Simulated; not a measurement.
# WSe$_{2}$: what changed settings do

All trials start from this input:

```yaml
crystal:
  lattice:
    - [3.3179375931, 0.0, 0.0]
    - [-1.6589687966, 2.8734182438, 0.0]
    - [0.0, 0.0, 16.65814242]
  atoms:
    - { symbol: W, position: [0.0, 0.0, 0.0] }
    - { symbol: Se, position: [0.33333333, 0.66666667, 0.09978652] }
    - { symbol: Se, position: [0.33333333, 0.66666667, 0.90021348] }
basis:
  ecutwfc: 420
kpoints:
  mp_grid: { grid: [6, 6, 1] }
hamiltonian:
  xc: pbe
scf:
  occupations: { method: gaussian, width: 0.1 }
output:
  forces: true
  stress: true
  eigenvalues: true
```

Command:

```bash
dft run input.yaml --threads 1 --pin off --max-ram 1331MiB --backend cpu --events-out ev --progress --plain --runs-dir out
```

The run converges in 7 SCF iterations on 7 irreducible k-points: pressure 0.61 GPa, largest force 0.296 eV/Å, gap on the sampled k-points 1.52 eV.

The inputs are trials, many of them unsound on purpose. Their numbers show the effect of the settings and aren't properties of the material. Each trial's input is given as a difference from the reference's; energies are extrapolated to zero smearing where there is one, and pressure is positive in compression. Charged cells sit in a uniform background, and their pressures hang on that convention.

Trial 1:

```diff
 basis:
-  ecutwfc: 420
+  ecutwfc: "42 Ry"
 hamiltonian:
-  xc: pbe
+  xc: pbesol
 scf:
+  n_extra_bands: 2
```

The run converges in 7 SCF iterations on 7 irreducible k-points: pressure -1.09 GPa, largest force 0.127 eV/Å, gap on the sampled k-points 1.52 eV.

Trial 2:

```diff
 crystal:
   atoms:
-    - { symbol: W, position: [0.0, 0.0, 0.0] }
+    - { symbol: W, position: [0.0, 0.0, 0.0], spin: -5.0 }
 basis:
-  ecutwfc: 420
+  ecutwfc: "19 Ry"
 hamiltonian:
-  xc: pbe
+  xc: pbesol
 scf:
+  self_checks: high
+  max_iter: 50
 output:
+  populations: true
+magnetization:
+  spin_polarized: true
+  initial_magnetization: -3.5
+  spin_locking: { lock_magnetization: hard }
```

The run converges in 9 SCF iterations on 7 irreducible k-points: pressure 5.13 GPa, largest force 1.741 eV/Å, no gap, cell moment -3.50 μB. It warns that the cutoff lies under the recommended one, 420 eV for these potentials; that an atom started with the most moment that its open shells hold, not with the one typed; that the SCF threshold is loose for the stress.

Trial 3 (volume scaled):

```diff
 crystal:
   lattice:
-    - [3.3179375931, 0.0, 0.0]
-    - [-1.6589687966, 2.8734182438, 0.0]
-    - [0.0, 0.0, 16.65814242]
+    - [3.4250410017, 0.0, 0.0]
+    - [-1.7125205009, 2.9661725164, 0.0]
+    - [0.0, 0.0, 17.1958691806]
 basis:
-  ecutwfc: 420
+  ecutwfc: 160
+  ecutrho_ratio: 2
 hamiltonian:
-  xc: pbe
+  xc: rpbe
 scf:
+  lower_state_search: "off"
+  max_iter: 69
 output:
-  forces: true
-  stress: true
+  forces: false
+  stress: false
```

The run converges in 8 SCF iterations on 7 irreducible k-points: gap on the sampled k-points 1.26 eV. It warns that the cutoff lies under the recommended one, 420 eV for these potentials; that the model core charge isn't resolved on the dense grid.

Trial 4:

```diff
 kpoints:
-  mp_grid: { grid: [6, 6, 1] }
+  mp_grid: { grid: [3, 3, 1] }
```

The run converges in 7 SCF iterations on 3 irreducible k-points: energy 0.18 meV per atom below the reference, pressure 0.50 GPa, largest force 0.098 eV/Å, gap on the sampled k-points 1.50 eV.

Trial 5:

```diff
 hamiltonian:
-  xc: pbe
+  xc: revpbe
 scf:
-  occupations: { method: gaussian, width: 0.1 }
+  occupations: { method: tetrahedron }
+  lower_state_search: "off"
+  max_iter: 80
+  convergence: { dr2_threshold: "1e-8 eV" }
 output:
-  forces: true
+  forces: false
```

The run converges in 7 SCF iterations on 7 irreducible k-points: pressure 1.22 GPa, gap on the sampled k-points 1.52 eV. It warns that the printed bands weren't solved further after the SCF; that the SCF threshold is loose for the stress; that forces and stress under tetrahedra may miss the energy's slope.

Trial 6 (volume scaled):

```diff
 crystal:
   lattice:
-    - [3.3179375931, 0.0, 0.0]
-    - [-1.6589687966, 2.8734182438, 0.0]
-    - [0.0, 0.0, 16.65814242]
+    - [3.2719582154, 0.0, 0.0]
+    - [-1.6359791077, 2.8335989346, 0.0]
+    - [0.0, 0.0, 16.427296902]
 hamiltonian:
-  xc: pbe
+  xc: pbesol
```

The run converges in 7 SCF iterations on 7 irreducible k-points: pressure 1.22 GPa, largest force 0.617 eV/Å, gap on the sampled k-points 1.61 eV.

Trial 7:

```diff
 basis:
+  precision: f64
```

The run converges in 7 SCF iterations on 7 irreducible k-points: the reference's energy to 0.01 meV per atom, pressure 0.61 GPa, largest force 0.296 eV/Å, gap on the sampled k-points 1.52 eV.

Trial 8:

```diff
 basis:
-  ecutwfc: 420
+  ecutwfc: 210
+  xc_grid: 4
 hamiltonian:
+  dispersion: d3bj
 scf:
-  occupations: { method: gaussian, width: 0.1 }
+  occupations: { method: gaussian }
```

The run converges in 9 SCF iterations on 7 irreducible k-points: pressure -0.55 GPa (unreliable at so low a cutoff), largest force 0.259 eV/Å (unreliable too), gap on the sampled k-points 1.54 eV. It warns that the cutoff lies under the recommended one, 420 eV for these potentials.

Trial 9:

```diff
 hamiltonian:
+  hubbard: { sites: [{ species: W, l: d, u: 6.1, j: 0.49 }] }
```

The run converges in 9 SCF iterations on 7 irreducible k-points: pressure 0.73 GPa, largest force 0.308 eV/Å, gap on the sampled k-points 1.18 eV. Under a U the state reached may not be the lowest.

Trial 10:

```diff
 basis:
-  ecutwfc: 420
+  ecutwfc: "40 Ry"
 scf:
+  mixing: { beta: 0.24, preconditioner: none, q_tf: 0.73 }
+  max_iter: 67
```

The program refuses the input:

```text
Error: inconsistent input (scf.mixing.q_tf, scf.mixing.preconditioner): is only consumed by preconditioner: auto | kerker | kerker_dos | resta | local_kerker
```

Next try, with these keys changed back:

```diff
 scf:
-  mixing: { beta: 0.24, preconditioner: none, q_tf: 0.73 }
```

The run converges in 7 SCF iterations on 7 irreducible k-points: energy 0.73 meV per atom below the reference, pressure 0.61 GPa, largest force 0.295 eV/Å, gap on the sampled k-points 1.52 eV.

Trial 11:

```diff
 basis:
+  ecutrho_ratio: 5
 kpoints:
-  mp_grid: { grid: [6, 6, 1] }
+  mp_grid: { kspacing: 1.4 }
+  band_path: { path: [[0, 0, 0], [0.5, 0, 0], [0.5, 0.5, 0.5]], npoints: 8 }
 hamiltonian:
-  xc: pbe
+  xc: blyp
+  dispersion: d4
 scf:
-  occupations: { method: gaussian, width: 0.1 }
+  occupations: { method: methfessel_paxton, width: 0.0033 }
+  mixing: { beta: 0.2, ndim: 4, preconditioner: kerker_dos }
+  initial_density: { chi_scale: 0, normalization: atom }
+  max_iter: 55
```

The run converges in 11 SCF iterations on 2 irreducible k-points: pressure 1.93 GPa, largest force 0.871 eV/Å, gap on the sampled k-points 2.36 eV. Forces of BLYP on these PAW sets can be off by 10 %.

Trial 12:

```diff
+total_charge: 2
 basis:
-  ecutwfc: 420
+  ecutwfc: 270
```

The run converges in 11 SCF iterations on 7 irreducible k-points: pressure 3.14 GPa (with the neutralising background of the charged cell), largest force 4.827 eV/Å, no gap. It warns that the cutoff lies under the recommended one, 420 eV for these potentials.

Wall time of the runs with 3 atoms in the input, where recorded: RPBE single point, 2.6 s; PBE single point (5 runs), 4.7 to 9.4 s each; PBE+D3(BJ) single point, 7.7 s; PBE+U single point, 9.2 s; PBEsol single point (3 runs), 5.7 to 13 s each; BLYP+D4 single point, 13 s; revPBE single point, 17 s. They ran on one thread (processor not recorded). The times give a sense of scale, and aren't a controlled comparison. The program was a development build.
